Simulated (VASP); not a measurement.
# Ti2O (P-3m1) in VASP: notebook

Runs on Ti2O. Level: PBE. Tasks: single point.

All numbers are computed with VASP 6.6.1; they aren't measurements. Logs are shortened: lines on timing, memory, paths and dates and some standing lists are left out, and cuts for length are marked.

## Step 1: The structure

It takes space group P-3m1 (No. 164, trigonal). The conventional cell has a = 2.919 Å, b = 2.919 Å, c = 4.713 Å, α = 90.00°, β = 90.00°, γ = 120.00°. Around Ti (site symmetry 3m) lie 3 O at 2.14 Å. Around O (site symmetry -3m) lie 6 Ti at 2.14 Å.

## Step 2: Single point, PBE

The input, INCAR:

```
SYSTEM = Ti2O
ADDGRID = .False.
ALGO = Normal
EDIFF = 1E-6
ENCUT = 800
GGA = PE
ISIF = 2
ISMEAR = -5
LASPH = .True.
LCHARG = .False.
LREAL = .False.
LWAVE = .False.
NELM = 100
PREC = Accurate
SIGMA = 0.05
```

The input, KPOINTS:

```
k-points
0
Gamma
  11 11 6
  0 0 0
```

The input, POSCAR:

```
Ti2O
1.0
    2.9194000000      0.0000000000      0.0000000000
   -1.4597000000      2.5282745638      0.0000000000
    0.0000000000      0.0000000000      4.7130000000
Ti O
2 1
Direct
    0.3333333333      0.6666666667      0.7212600000
    0.6666666667      0.3333333333      0.2787400000
    0.0000000000      0.0000000000      0.0000000000
```

Potentials or basis: VASP PAW PBE potentials, release 64 (Ti_sv, O_h).

Run with:

```sh
$ cat potpaw_PBE.64/Ti_sv/POTCAR potpaw_PBE.64/O_h/POTCAR > POTCAR
$ mpirun -np 1 vasp_std > vasp.out
```

OUTCAR:

```text
SYSTEM = Ti2O
   EDIFF = 1E-6
   ENCUT = 800
   GGA = PE
   ISIF = 2
   ISMEAR = -5
   LASPH = .True.
   LREAL = .False.
   NELM = 100
   PREC = Accurate

 Found     84 irreducible k-points:

 Following reciprocal coordinates:
            Coordinates               Weight
  0.000000  0.000000  0.000000      1.000000
  0.090909  0.000000  0.000000      6.000000
  0.181818  0.000000  0.000000      6.000000
  0.272727  0.000000  0.000000      6.000000
  0.363636  0.000000  0.000000      6.000000
  0.454545  0.000000  0.000000      6.000000
   k-points           NKPTS =     84   k-points in BZ     NKDIM =     84   number of bands    NBANDS=     19
   number of dos      NEDOS =    301   number of ions     NIONS =      3
   total plane-waves  NPLWV =  37632
   dimension x,y,z NGX =    28 NGY =   28 NGZ =   48
   dimension x,y,z NGXF=    56 NGYF=   56 NGZF=   96
   ions per type =               2   1
   NGX,Y,Z   is equivalent  to a cutoff of  15.94, 15.94, 16.93 a.u.
   NGXF,Y,Z  is equivalent  to a cutoff of  31.89, 31.89, 33.86 a.u.
 SYSTEM =  Ti2O
   PREC   = accura    normal or accurate (medium, high low for compatibility)
   ISTART =      0    job   : 0-new  1-cont  2-samecut
   ICHARG =      2    charge: 1-file 2-atom 10-const
   ISPIN  =      1    spin polarized calculation?
   LNONCOLLINEAR =      F non collinear calculations
   LSORBIT =      F    spin-orbit coupling
   LASPH  =      T    aspherical Exc in radial PAW
   ENCUT  =  800.0 eV  58.80 Ry    7.67 a.u.   6.73  6.73 10.87*2*pi/ulx,y,z
   NELM   =    100;   NELMIN=  2; NELMDL= -5     # of ELM steps
   EDIFF  = 0.1E-05   stopping-criterion for ELM
   LREAL  =      F    real-space projection
   EDIFFG = 0.1E-04   stopping-criterion for IOM
   NSW    =      0    number of steps for IOM
   IBRION =     -1    ionic relax: 0-MD 1-quasi-New 2-CG
   NFREE  =      0    steps in history (QN), initial steepest desc. (CG)
   ISIF   =      2    stress and relaxation
   ISYM   =      2    0-nonsym 1-usesym 2-fastsym
   POTIM  = 0.5000    time-step for ionic-motion
   TEBEG  =    0.0;   TEEND  =   0.0 temperature during run
   PSTRESS=    0.0 pullay stress
   NELECT =      30.0000    total number of electrons
   NUPDOWN=      -1.0000    fix difference up-down
   EMIN   =  10.00;   EMAX   =-10.00  energy-range for DOS
   EFERMI =   0.00;   METHOD = LEGACY
   ISMEAR =    -5;   SIGMA  =   0.05  broadening in eV -4-tet -1-fermi 0-gaus
   EFERMI_NEDOS =   21; number of points for ismear=-14 and -15
   IALGO  =     38    algorithm
   IMIX   =      4    mixing-type and parameters
     AMIX     =   0.40;   BMIX     =  1.00
     AMIX_MAG =   1.60;   BMIX_MAG =  1.00
  volume/ion in A,a.u.               =      11.60        78.25
  Fermi-wavevector in a.u.,A,eV,Ry     =   1.558273  2.944709 33.037859  2.428214
  Thomas-Fermi vector in A             =   2.661801
   LORBIT       =      0    0 simple, 1 ext, 2 COOP (PROOUT), +10 PAW based schemes
   GGA     = PE    functional components
   LHFCALC =     F    Hartree Fock is set to
   AEXX    =    0.0000 exact exchange contribution
   IVDW    =     0    specifies the selected vdW correction
   LEPSILON=     F    determine dielectric tensor
   LRPA    =     F    only Hartree local field effects (RPA)
 non-spin polarized calculation
 Fermi weights with tetrahedron method with Bloechl corrections
  energy-cutoff  :      800.00
  volume of cell :       34.79
 maximum number of plane-waves:      1822
 NGX is ok and might be reduce to    28
   NGX = 13   NGY = 13   NGZ = 21

 number of electron      30.0000002 magnetization

 Free energy of the ion-electron system (eV)
  ---------------------------------------------------
  ext. energy  EPLUGINS =         0.00000000
  ---------------------------------------------------
  free energy    TOTEN  =       -25.93270762 eV

  energy without entropy =      -25.93270762  energy(sigma->0) =      -25.93270762

 E-fermi :  10.7303     XC(G=0): -12.5216

 val. band max:       10.7644892885   @ k =   0.0000   0.0000   0.5000
 cond. band min:      10.6518773208   @ k =   0.3636   0.0909   0.5000
 fundamental gap:     -0.1126119678
 Fermi energy:        10.7303383887

 k-point     1 :       0.0000    0.0000    0.0000
  band No.  band energies     occupation
      1     -46.5024      2.00000
      2     -46.3218      2.00000
      3     -23.2351      2.00000
      4     -22.4520      2.00000
      5     -22.4520      2.00000
      6     -22.3492      2.00000
[... 11 lines left out ...]
     18      11.6017      0.00000
     19      11.6017      0.00000

 k-point     2 :       0.0909    0.0000    0.0000
  band No.  band energies     occupation
      1     -46.4926      2.00000
      2     -46.3186      2.00000
      3     -23.2096      2.00000
      4     -22.5101      2.00000
      5     -22.4675      2.00000
      6     -22.3761      2.00000
[... 11 lines left out ...]
     18      11.6021      0.00000
     19      11.7088      0.00000

 k-point     3 :       0.1818    0.0000    0.0000
  band No.  band energies     occupation
      1     -46.4658      2.00000
      2     -46.3106      2.00000
      3     -23.1389      2.00000
      4     -22.6439      2.00000
      5     -22.5070      2.00000
      6     -22.4991      2.00000
[... 11 lines left out ...]
     18      11.9275      0.00000
     19      12.1906      0.00000

 k-point     4 :       0.2727    0.0000    0.0000
  band No.  band energies     occupation
      1     -46.4284      2.00000
      2     -46.3021      2.00000
      3     -23.0416      2.00000
      4     -22.8118      2.00000
      5     -22.6402      2.00000
      6     -22.5555      2.00000
[... 11 lines left out ...]
     18      12.5116      0.00000
     19      12.5429      0.00000

 k-point     5 :       0.3636    0.0000    0.0000
  band No.  band energies     occupation
      1     -46.3901      2.00000
      2     -46.2981      2.00000
      3     -22.9700      2.00000
      4     -22.9585      2.00000
      5     -22.7257      2.00000
      6     -22.5981      2.00000
[... 11 lines left out ...]
     18      13.1142      0.00000
     19      13.1428      0.00000

 k-point     6 :       0.4545    0.0000    0.0000
  band No.  band energies     occupation
      1     -46.3631      2.00000
      2     -46.2999      2.00000
      3     -23.0582      2.00000
      4     -22.9545      2.00000
      5     -22.7032      2.00000
      6     -22.6227      2.00000
[... 11 lines left out ...]
     18      13.5963      0.00000
     19      13.6123      0.00000

 [... further k-points ...]

------------------------ aborting loop because EDIFF is reached ----------------------------------------

  FORCE on cell =-STRESS in cart. coord.  units (eV):
  Direction    XX          YY          ZZ          XY          YZ          ZX
  --------------------------------------------------------------------------------------
  -------------------------------------------------------------------------------------
  Total        1.8664506      1.8664506      3.0325728     -0.0000000      0.0000000      0.0000000
  in kB       85.9630496     85.9630496    139.6710956     -0.0000000      0.0000000      0.0000000
  external PRESSURE =     103.8657316 kB  Pullay stress =       0.0000000 kB

 VOLUME and BASIS-vectors are now :
 -----------------------------------------------------------------------------
  energy-cutoff  :      800.00
  volume of cell :       34.79
      direct lattice vectors                 reciprocal lattice vectors
     2.919400000  0.000000000  0.000000000     0.342536138  0.197763331  0.000000000
    -1.459700000  2.528274564  0.000000000     0.000000000  0.395526662  0.000000000
     0.000000000  0.000000000  4.713000000     0.000000000  0.000000000  0.212179079

 POSITION                                       TOTAL-FORCE (eV/Angst)
 -----------------------------------------------------------------------------------
     -0.00000      1.68552      3.39930         0.000000     -0.000000      0.994655
      1.45970      0.84276      1.31370        -0.000000      0.000000     -0.994655
      0.00000      0.00000      0.00000        -0.000000      0.000000      0.000000
 -----------------------------------------------------------------------------------
    total drift:                                0.000000     -0.000000     -0.000000

  FREE ENERGIE OF THE ION-ELECTRON SYSTEM (eV)
  ---------------------------------------------------
  free  energy   TOTEN  =       -25.9327076219 eV

  energy  without entropy=      -25.9327076219  energy(sigma->0) =      -25.93270762
```

OSZICAR:

```text
N       E                     dE             d eps       ncg     rms          rms(c)
DAV:   1     0.402743749185E+03    0.40274E+03   -0.20420E+04  3192   0.269E+03
DAV:   2     0.402752213453E+02   -0.36247E+03   -0.35499E+03  3210   0.620E+02
DAV:   3    -0.262205062166E+02   -0.66496E+02   -0.64913E+02  5786   0.188E+02
DAV:   4    -0.297836480103E+02   -0.35631E+01   -0.35322E+01  4042   0.507E+01
DAV:   5    -0.299859622112E+02   -0.20231E+00   -0.20179E+00  5125   0.955E+00    0.177E+01
DAV:   6    -0.261104004655E+02    0.38756E+01   -0.23604E+01  4207   0.503E+01    0.624E+00
DAV:   7    -0.259289416408E+02    0.18146E+00   -0.24043E+00  4938   0.123E+01    0.317E+00
DAV:   8    -0.259257133827E+02    0.32283E-02   -0.18975E-01  4423   0.447E+00    0.114E+00
DAV:   9    -0.259314223840E+02   -0.57090E-02   -0.46106E-02  5057   0.218E+00    0.398E-01
DAV:  10    -0.259327343093E+02   -0.13119E-02   -0.91161E-03  4607   0.909E-01    0.796E-02
DAV:  11    -0.259327257097E+02    0.85996E-05   -0.77760E-04  4680   0.422E-01    0.419E-02
DAV:  12    -0.259327132712E+02    0.12438E-04   -0.15831E-04  4329   0.150E-01    0.114E-02
DAV:  13    -0.259327070971E+02    0.61741E-05   -0.10854E-05  4867   0.469E-02    0.455E-03
DAV:  14    -0.259327076219E+02   -0.52483E-06   -0.16453E-06  2796   0.149E-02
   1 F= -.25932708E+02 E0= -.25932708E+02  d E =0.000000E+00
```

Wall time 49 s (1 thread of Intel Xeon Platinum 8559C (Emerald Rapids), shared host); peak memory 0.25 GiB.

The run converged, but some of its settings lie outside the range that counts as converged, so its numbers aren't taken as properties of the crystal.

Results:

```yaml
Free_energy: -25.9327 eV
Largest_force: 0.995 eV/Å
Band_gap_on_the_k_mesh: none (metal or under the smearing width)
```

Caveat: the cutoff is under 1.25 times the usual one of these potentials, so pressure, stress and relaxed cells hold a basis-set (Pulay) error; semilocal functionals often make such compounds metallic where correlation or magnetic order opens a gap, which also shifts bond lengths; tetrahedron occupations give inexact forces and stress in metals.

## Step 3: Single point, PBE

INCAR is that of step 2.

KPOINTS is that of step 2.

The input, POSCAR:

```
Ti2O
1.0
    2.9194000000      0.0000000000      0.0000000000
   -1.4597000000      2.5282745638      0.0000000000
    0.0000000000      0.0000000000      4.7130000000
Ti O
2 1
Direct
    0.3122740000      0.6520910000      0.7058380000
    0.6844540000      0.3305170000      0.2873400000
   -0.0178690000     -0.0046390000      0.0063140000
```

Potentials or basis: VASP PAW PBE potentials, release 64 (Ti_sv, O_h).

Run with:

```sh
$ cat potpaw_PBE.64/Ti_sv/POTCAR potpaw_PBE.64/O_h/POTCAR > POTCAR
$ mpirun -np 1 vasp_std > vasp.out
```

Run time: 3.7 min. Hardware: 1 thread of Intel Xeon Platinum 8559C (Emerald Rapids), shared host; peak memory 0.52 GiB.

The run converged, but some of its settings lie outside the range that counts as converged, so its numbers aren't taken as properties of the crystal.

Results:

```yaml
Free_energy: -25.6894 eV
Largest_force: 2.782 eV/Å
Band_gap_on_the_k_mesh: none (metal or under the smearing width)
```

Caveat: the cutoff is under 1.25 times the usual one of these potentials, so pressure, stress and relaxed cells hold a basis-set (Pulay) error; semilocal functionals often make such compounds metallic where correlation or magnetic order opens a gap, which also shifts bond lengths; tetrahedron occupations give inexact forces and stress in metals.

## Step 4: Single point, PBE

Edit INCAR of step 3 so:

```diff
@@ -4,6 +4,6 @@
 EDIFF = 1E-6
-ENCUT = 800
+ENCUT = 900
 GGA = PE
 ISIF = 2
-ISMEAR = -5
+ISMEAR = 0
 LASPH = .True.
```

KPOINTS is that of step 3.

The input, POSCAR:

```
Ti2O
1.0
    2.9194000000      0.0000000000      0.0000000000
   -1.4597000000      2.5282745638      0.0000000000
    0.0000000000      0.0000000000      4.7130000000
Ti O
2 1
Direct
    0.3333333333      0.6666666667      0.7212600000
    0.6666666667      0.3333333333      0.2787400000
    0.0000000000      0.0000000000      0.0000000000
```

Run with:

```sh
$ cat potpaw_PBE.64/Ti_sv/POTCAR potpaw_PBE.64/O_h/POTCAR > POTCAR
$ mpirun -np 1 vasp_std > vasp.out
```

Wall time 60 s (1 thread of Intel Xeon Platinum 8559C (Emerald Rapids), shared host); peak memory 0.26 GiB.

The run converged, but some of its settings lie outside the range that counts as converged, so its numbers aren't taken as properties of the crystal.

What came out:

| Property | Result |
| --- | --- |
| Free energy | -25.9321 eV |
| Pressure | 11.8 GPa |
| Largest force | 1.065 eV/Å |
| Band gap on the k mesh | none (metal or under the smearing width) |

Caveat: the cutoff is under 1.25 times the usual one of these potentials, so pressure, stress and relaxed cells hold a basis-set (Pulay) error; semilocal functionals often make such compounds metallic where correlation or magnetic order opens a gap, which also shifts bond lengths; forces of over 1 eV/Å show positions far from the minimum, so gaps and moduli don't describe the material at rest.

## Step 5: Single point, PBE

INCAR is that of step 4.

KPOINTS is that of step 4.

The input, POSCAR:

```
Ti2O
1.0
    2.9194000000      0.0000000000      0.0000000000
   -1.4597000000      2.5282745638      0.0000000000
    0.0000000000      0.0000000000      4.7130000000
Ti O
2 1
Direct
    0.3122740000      0.6520910000      0.7058380000
    0.6844540000      0.3305170000      0.2873400000
   -0.0178690000     -0.0046390000      0.0063140000
```

Run with:

```sh
$ cat potpaw_PBE.64/Ti_sv/POTCAR potpaw_PBE.64/O_h/POTCAR > POTCAR
$ mpirun -np 1 vasp_std > vasp.out
```

Wall time 4.8 min (1 thread of Intel Xeon Platinum 8559C (Emerald Rapids), shared host); peak memory 0.58 GiB.

These settings aren't checked as converged: the numbers below hold their error.

Results:

```
Free energy            : -25.6918 eV
Pressure               : 13.2 GPa
Largest force          : 2.858 eV/Å
Band gap on the k mesh : none (metal or under the smearing width)
```

Caveat: the cutoff is under 1.25 times the usual one of these potentials, so pressure, stress and relaxed cells hold a basis-set (Pulay) error; semilocal functionals often make such compounds metallic where correlation or magnetic order opens a gap, which also shifts bond lengths.
